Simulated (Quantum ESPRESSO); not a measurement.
# HgS (F-43m) in Quantum ESPRESSO: a series of runs

One crystal, HgS, is run at these levels: PBEsol, PBE; tasks: single point.

Program: Quantum ESPRESSO 7.5. These are calculated values, not measurements. Logs are shortened: lines on timing, memory, paths and dates and some standing lists are left out, and cuts for length are marked.

### Step 1. The structure

The structure is cubic, space group F-43m (No. 216). Conventional cell: a = 5.852 Å, b = 5.852 Å, c = 5.852 Å, α = 90.00°, β = 90.00°, γ = 90.00°. Around Hg (site symmetry -43m) lie 4 S at 2.53 Å. S (site symmetry -43m) is surrounded by 4 Hg at 2.53 Å.

Measurements of this composition are mostly on another form, of space group No. 152.

### Step 2. Single point, PBEsol

The input, scf.in:

```
&CONTROL
  calculation = 'scf'
  prefix = 'pwscf'
  outdir = './tmp'
  pseudo_dir = './pseudo'
/
&SYSTEM
  ibrav = 0
  A = 4.13777675
  nat = 2
  ntyp = 2
  ecutwfc = 66
  nbnd = 20
  occupations = 'smearing'
  smearing = 'fd'
  degauss = 0.00367493
  force_symmorphic = .true.
/
&ELECTRONS
  conv_thr = 4d-10
  electron_maxstep = 120
  mixing_beta = 0.5
/
ATOMIC_SPECIES
Hg   200.5920 Hg.upf
S     32.0600 S.upf
CELL_PARAMETERS alat
   0.0000000000    0.7071067814    0.7071067814
   0.7071067814    0.0000000000    0.7071067814
   0.7071067814    0.7071067814    0.0000000000
ATOMIC_POSITIONS alat
Hg     0.0000000000    0.0000000000    0.0000000000
S      1.0606601722    1.0606601722    1.0606601722
K_POINTS automatic
12 12 12 0 0 0
```

The input, nscf.in:

```
&CONTROL
  calculation = 'nscf'
  prefix = 'pwscf'
  outdir = './tmp'
  pseudo_dir = './pseudo'
/
&SYSTEM
  ibrav = 0
  A = 4.13777675
  nat = 2
  ntyp = 2
  ecutwfc = 66
  nbnd = 33
  occupations = 'smearing'
  smearing = 'fd'
  degauss = 0.00367493
  force_symmorphic = .true.
/
&ELECTRONS
  conv_thr = 1d-08
  diago_full_acc = .true.
  diago_thr_init = 1d-06
/
ATOMIC_SPECIES
Hg   200.5920 Hg.upf
S     32.0600 S.upf
CELL_PARAMETERS alat
   0.0000000000    0.7071067814    0.7071067814
   0.7071067814    0.0000000000    0.7071067814
   0.7071067814    0.7071067814    0.0000000000
ATOMIC_POSITIONS alat
Hg     0.0000000000    0.0000000000    0.0000000000
S      1.0606601722    1.0606601722    1.0606601722
K_POINTS automatic
12 12 12 0 0 0
```

Potentials or basis: PseudoDojo 0.4.1 SR PBEsol standard.

Launch:

```sh
$ OMP_NUM_THREADS=1 pw.x -in scf.in > scf.out
$ OMP_NUM_THREADS=1 pw.x -in nscf.in > nscf.out
```

scf.out:

```text
This program is part of the open-source Quantum ESPRESSO suite
     for quantum simulation of materials; please cite
[... 9 lines left out ...]
     --------------------
     sticks:   dense  smooth     PW     G-vecs:    dense   smooth      PW
     Sum        1111    1111    337                24357    24357    3943

     Using Slab Decomposition

     bravais-lattice index     =            0
     lattice parameter (alat)  =       7.8193  a.u.
     unit-cell volume          =     338.0514 (a.u.)^3
     number of atoms/cell      =            2
     number of atomic types    =            2
     number of electrons       =        26.00
     number of Kohn-Sham states=           20
     kinetic-energy cutoff     =      66.0000  Ry
     charge density cutoff     =     264.0000  Ry
     scf convergence threshold =      4.0E-10
     mixing beta               =       0.5000
     number of iterations used =            8  plain     mixing
     Exchange-correlation= PBESOL
                           (   1   4  10   8   0   0   0)

     celldm(1)=   7.819265  celldm(2)=   0.000000  celldm(3)=   0.000000
     celldm(4)=   0.000000  celldm(5)=   0.000000  celldm(6)=   0.000000

     crystal axes: (cart. coord. in units of alat)
               a(1) = (   0.000000   0.707107   0.707107 )
               a(2) = (   0.707107   0.000000   0.707107 )
               a(3) = (   0.707107   0.707107   0.000000 )

     reciprocal axes: (cart. coord. in units 2 pi/alat)
               b(1) = ( -0.707107  0.707107  0.707107 )
               b(2) = (  0.707107 -0.707107  0.707107 )
               b(3) = (  0.707107  0.707107 -0.707107 )

     PseudoPot. # 1 for Hg read from file:
     Hg.upf
     Pseudo is Norm-conserving + core correction, Zval = 20.0
     Generated using ONCVPSP code by D. R. Hamann
     Using radial grid of 1246 points,  7 beta functions with:
                l(1) =   0
                l(2) =   0
                l(3) =   1
                l(4) =   1
                l(5) =   2
                l(6) =   2
                l(7) =   3

     PseudoPot. # 2 for S  read from file:
     S.upf
     Pseudo is Norm-conserving + core correction, Zval =  6.0
     Generated using ONCVPSP code by D. R. Hamann
     Using radial grid of 1146 points,  6 beta functions with:
                l(1) =   0
                l(2) =   0
                l(3) =   1
                l(4) =   1
                l(5) =   2
                l(6) =   2

     atomic species   valence    mass     pseudopotential
     Hg               20.00   200.59200     Hg( 1.00)
     S                 6.00    32.06000     S ( 1.00)

     24 Sym. Ops. (no inversion) found

   Cartesian axes

     site n.     atom                  positions (alat units)
         1        Hg     tau(   1) = (   0.0000000   0.0000000   0.0000000  )
         2        S      tau(   2) = (   1.0606602   1.0606602   1.0606602  )

     number of k points=    72  Fermi-Dirac smearing, width (Ry)=  0.0037
                       cart. coord. in units 2pi/alat
        k(    1) = (   0.0000000   0.0000000   0.0000000), wk =   0.0011574
        k(    2) = (   0.0589256   0.0589256  -0.0589256), wk =   0.0092593
        k(    3) = (   0.1178511   0.1178511  -0.1178511), wk =   0.0092593
        k(    4) = (   0.1767767   0.1767767  -0.1767767), wk =   0.0092593
        k(    5) = (   0.2357023   0.2357023  -0.2357023), wk =   0.0092593
        k(    6) = (   0.2946278   0.2946278  -0.2946278), wk =   0.0092593
[... 64 lines left out ...]
        k(   71) = (  -0.7071068   0.2357023   0.0000000), wk =   0.0138889
        k(   72) = (  -0.7071068   0.3535534   0.0000000), wk =   0.0069444

     Dense  grid:    24357 G-vectors     FFT dimensions: (  45,  45,  45)

     Initial potential from superposition of free atoms

     starting charge      25.9999, renormalised to      26.0000
     Starting wfcs are   14 randomized atomic wfcs +    6 random wfcs

     Self-consistent Calculation

     iteration #  1     ecut=    66.00 Ry     beta= 0.50
     Davidson diagonalization with overlap
     ethr =  1.00E-02,  avg # of iterations =  5.5

     Threshold (ethr) on eigenvalues was too large:
     Diagonalizing with lowered threshold

     Davidson diagonalization with overlap
     ethr =  3.78E-04,  avg # of iterations =  2.8

     total energy              =    -355.13450151 Ry
     estimated scf accuracy    <       0.09832609 Ry

     iteration #  2     ecut=    66.00 Ry     beta= 0.50
     Davidson diagonalization with overlap
     ethr =  3.78E-04,  avg # of iterations =  2.1

     total energy              =    -355.16281686 Ry
     estimated scf accuracy    <       0.01494155 Ry

     iteration #  3     ecut=    66.00 Ry     beta= 0.50
     Davidson diagonalization with overlap
     ethr =  5.75E-05,  avg # of iterations =  3.4

     total energy              =    -355.16525246 Ry
     estimated scf accuracy    <       0.00088272 Ry
[... 26 lines left out ...]
     total energy              =    -355.16531795 Ry
     estimated scf accuracy    <       0.00000001 Ry

     iteration #  8     ecut=    66.00 Ry     beta= 0.50
     Davidson diagonalization with overlap
     ethr =  4.17E-11,  avg # of iterations =  2.0

     total energy              =    -355.16531795 Ry
     estimated scf accuracy    <          1.0E-09 Ry

     iteration #  9     ecut=    66.00 Ry     beta= 0.50
     Davidson diagonalization with overlap
     ethr =  4.04E-12,  avg # of iterations =  2.0

     End of self-consistent calculation

          k = 0.0000 0.0000 0.0000 (  3119 PWs)   bands (ev):

  -106.2706 -54.5590 -54.5590 -54.5590  -5.0698   1.1093   1.1093   1.1093
     2.0305   2.0305   7.6674   8.2262   8.2262   8.2262  14.1292  14.1292
    14.1292  17.9549  19.6237  19.6237

          k = 0.0589 0.0589-0.0589 (  3071 PWs)   bands (ev):

  -106.2706 -54.5590 -54.5590 -54.5590  -5.0343   1.1181   1.1266   1.1266
     2.0288   2.0288   7.1006   8.1550   8.1550   8.6815  13.8951  14.2276
    14.2276  18.4753  19.2546  19.2546

          k = 0.1179 0.1179-0.1179 (  3059 PWs)   bands (ev):

  -106.2706 -54.5592 -54.5590 -54.5590  -4.9360   1.1601   1.1721   1.1721
     2.0276   2.0276   6.2179   7.9661   7.9661   9.2057  13.6039  14.4682
    14.4682  18.8021  18.8021  19.0270

          k = 0.1768 0.1768-0.1768 (  3053 PWs)   bands (ev):
[... 131 lines left out ...]
          k =-0.0589-0.2946 0.2946 (  3062 PWs)   bands (ev):

  -106.2706 -54.5596 -54.5592 -54.5591  -4.6239   1.3125   1.3136   1.4825
     1.9976   2.1176   4.5061   6.4134   7.5367  10.5076  13.8804  14.3252
    15.0310  18.1487  19.8511  20.2675

          k = 0.0000-0.2357 0.2357 (  3052 PWs)   bands (ev):

  -106.2706 -54.5594 -54.5592 -54.5590  -4.7525   1.2443   1.2480   1.3190
     1.9905   2.0836   5.2508   6.8529   7.7983  10.1326  13.4946  14.5607
    14.7819  18.0159  19.2191  20.5148

          k = 0.3536 0.0000 0.0000 (  3066 PWs)   bands (ev):

  -106.2706 -54.5594 -54.5591 -54.5591  -4.7071   1.1134   1.3806   1.3806
     1.9512   2.1104   5.3846   6.9730   6.9730  10.6111  12.1708  15.7259
    15.7259  16.5198  19.5244  21.7918

          k = 0.4125 0.0589-0.0589 (  3061 PWs)   bands (ev):

  -106.2706 -54.5595 -54.5592 -54.5592  -4.6002   1.1634   1.4558   1.4689
     1.9800   2.1298   4.8338   6.6432   6.7073  10.9375  12.1110  15.6006
    16.1054  16.9536  19.5627  21.9244

          k = 0.4714 0.1179-0.1179 (  3053 PWs)   bands (ev):

  -106.2706 -54.5597 -54.5593 -54.5592  -4.4952   1.2556   1.5070   1.5794
     2.0964   2.1401   4.1424   6.2562   6.5488  11.1343  12.4837  15.3107
    16.2265  17.7523  19.8617  21.7284

          k =-0.1768-0.5303 0.5303 (  3062 PWs)   bands (ev):
[... 59 lines left out ...]
          k =-0.0589-0.6482 0.6482 (  3056 PWs)   bands (ev):

  -106.2706 -54.5598 -54.5593 -54.5593  -4.3381   1.2477   1.7164   1.7253
     2.1786   2.4239   3.4035   5.7875   5.9530  11.4158  11.7124  16.4123
    17.8044  18.0940  19.7720  21.0874

          k = 0.0000-0.5893 0.5893 (  3062 PWs)   bands (ev):

  -106.2706 -54.5598 -54.5594 -54.5593  -4.3290   1.3067   1.6904   1.7520
     2.1497   2.6244   3.1553   5.4979   6.0745  11.4615  12.2321  16.3446
    17.2580  17.6904  20.0543  21.1370

          k =-0.7071 0.0000 0.0000 (  3026 PWs)   bands (ev):

  -106.2706 -54.5598 -54.5593 -54.5593  -4.3249   1.2261   1.7453   1.7453
     2.1919   2.4587   3.3153   5.8615   5.8615  11.3817  11.5089  16.5695
    18.3759  18.3759  19.4224  20.9499

          k = 0.2357 0.1179 0.0000 (  3051 PWs)   bands (ev):

  -106.2706 -54.5593 -54.5591 -54.5590  -4.8542   1.1348   1.2368   1.2552
     1.9864   2.0680   5.8837   7.3516   7.7640   9.8380  13.1009  14.7517
    14.8345  17.7182  19.2703  20.2365

          k = 0.2946 0.1768-0.0589 (  3044 PWs)   bands (ev):

  -106.2706 -54.5594 -54.5591 -54.5591  -4.7276   1.2051   1.3010   1.3505
     1.9890   2.0901   5.1223   6.9246   7.5613  10.2485  13.2092  14.6882
    15.1212  17.7704  19.3741  20.2170

          k = 0.3536 0.2357-0.1179 (  3059 PWs)   bands (ev):

  -106.2706 -54.5596 -54.5592 -54.5591  -4.5981   1.2844   1.3487   1.5452
     2.0251   2.1165   4.2501   6.6374   7.3052  10.4672  13.6766  14.5518
    15.3142  18.1723  19.7462  19.9530

          k =-0.2946-0.4125 0.5303 (  3058 PWs)   bands (ev):

  -106.2706 -54.5597 -54.5592 -54.5591  -4.5017   1.3253   1.3762   1.8482
     2.0857   2.1833   3.4113   6.4861   7.0882  10.5342  14.0388  14.6999
    15.4258  18.6514  19.6802  20.2246

          k =-0.2357-0.3536 0.4714 (  3078 PWs)   bands (ev):

  -106.2706 -54.5598 -54.5592 -54.5592  -4.4661   1.3360   1.3856   1.9939
     2.0873   2.4461   2.8612   6.4429   7.0006  10.5444  14.0704  14.9008
    15.5227  18.7762  19.6762  20.1877

          k = 0.3536 0.1179 0.0000 (  3050 PWs)   bands (ev):

  -106.2706 -54.5594 -54.5592 -54.5591  -4.6816   1.1628   1.3691   1.3990
     1.9715   2.1096   5.1220   6.7648   7.1498  10.6372  12.5155  15.1015
    15.6772  17.1669  19.5559  21.3334

          k = 0.4125 0.1768-0.0589 (  3056 PWs)   bands (ev):

  -106.2706 -54.5596 -54.5592 -54.5592  -4.5647   1.2529   1.4190   1.5257
     2.0256   2.1301   4.4375   6.3518   6.9310  10.9525  12.7891  14.8257
    15.9945  17.6262  19.8938  21.2347

          k =-0.2357-0.4714 0.5893 (  3054 PWs)   bands (ev):

  -106.2706 -54.5597 -54.5593 -54.5592  -4.4686   1.3297   1.4518   1.7149
     2.1070   2.1983   3.6966   6.0744   6.7410  11.0936  13.2794  14.7361
    16.0847  18.1226  20.2446  20.7838

          k =-0.1768-0.4125 0.5303 (  3070 PWs)   bands (ev):
[... 59 lines left out ...]
          k =-0.0589-0.5303 0.6482 (  3075 PWs)   bands (ev):

  -106.2706 -54.5598 -54.5594 -54.5593  -4.3386   1.3292   1.6459   1.7620
     2.1328   2.5563   3.2627   5.5570   6.0201  11.5953  12.3338  15.9658
    16.8402  18.1443  20.2198  20.9414

          k =-0.0000-0.4714 0.5893 (  3057 PWs)   bands (ev):

  -106.2706 -54.5597 -54.5595 -54.5593  -4.3388   1.3749   1.6149   1.8380
     2.0799   2.6889   3.0715   5.3170   6.1998  11.6349  12.9027  15.7761
    16.3982  17.8025  19.9046  21.4137

          k =-0.7071 0.1179-0.0000 (  3062 PWs)   bands (ev):

  -106.2706 -54.5598 -54.5594 -54.5593  -4.3253   1.2753   1.7007   1.7559
     2.1668   2.5509   3.2397   5.7333   5.8632  11.5266  11.8316  16.4121
    17.3318  18.4679  19.9977  20.9148

          k =-0.2357-0.4714 0.7071 (  3057 PWs)   bands (ev):

  -106.2706 -54.5596 -54.5594 -54.5592  -4.4695   1.3457   1.4416   1.6712
     2.0835   2.1724   3.9767   5.8400   6.7089  11.3448  13.0304  14.5096
    16.5308  17.7373  20.4223  20.8362

          k =-0.1768-0.4125 0.6482 (  3067 PWs)   bands (ev):

  -106.2706 -54.5597 -54.5594 -54.5592  -4.3993   1.4057   1.4767   1.8285
     2.0697   2.3512   3.4643   5.5686   6.4770  11.5559  13.4095  14.4472
    16.6855  17.8580  19.9984  20.9688

          k =-0.1179-0.3536 0.5893 (  3074 PWs)   bands (ev):
[... 11 lines left out ...]
          k =-0.0589-0.4125 0.6482 (  3070 PWs)   bands (ev):

  -106.2706 -54.5597 -54.5595 -54.5593  -4.3391   1.4224   1.5783   1.8667
     2.0226   2.6737   3.1299   5.3725   6.0374  11.8622  13.1991  14.9749
    16.3108  18.2931  20.3420  20.8523

          k = 0.0000-0.3536 0.5893 (  3077 PWs)   bands (ev):

  -106.2706 -54.5596 -54.5595 -54.5593  -4.3519   1.4328   1.5405   1.9304
     1.9782   2.5750   3.2172   5.3319   6.1921  11.8245  13.4737  14.5970
    16.4782  18.0472  19.9435  21.3915

          k =-0.7071 0.2357 0.0000 (  3076 PWs)   bands (ev):

  -106.2706 -54.5597 -54.5594 -54.5593  -4.3261   1.3855   1.6305   1.8023
     2.0808   2.7263   3.0898   5.4806   5.8661  11.8363  12.6639  15.8272
    16.0935  18.6525  20.5061  20.8003

          k =-0.7071 0.3536 0.0000 (  3052 PWs)   bands (ev):

  -106.2706 -54.5596 -54.5595 -54.5593  -4.3266   1.4461   1.6014   1.8911
     1.9669   2.8143   3.0164   5.3536   5.8672  12.0045  13.4058  14.8568
    15.9265  18.7511  20.7178  20.9395

     the Fermi energy is     8.3329 ev

!    total energy              =    -355.16531795 Ry
     estimated scf accuracy    <          2.3E-10 Ry
     smearing contrib. (-TS)   =      -0.00001930 Ry
     internal energy E=F+TS    =    -355.16529865 Ry

     The total energy is F=E-TS. E is the sum of the following terms:
     one-electron contribution =    -201.60479940 Ry
     hartree contribution      =     105.78205024 Ry
     xc contribution           =     -61.16542653 Ry
     ewald contribution        =    -198.17712297 Ry

     convergence has been achieved in   9 iterations

=------------------------------------------------------------------------------=
   JOB DONE.
=------------------------------------------------------------------------------=
```

It took 2.5 min on 1 thread of Arm Neoverse V1, shared host; peak memory 0.12 GiB.

Results:

```
Band gap on the k mesh, mean-field level : none (metal or under the smearing width)
```

Spin-orbit coupling is left out, which matters for the levels of Hg.

(Part 1 of 2 ends here.)
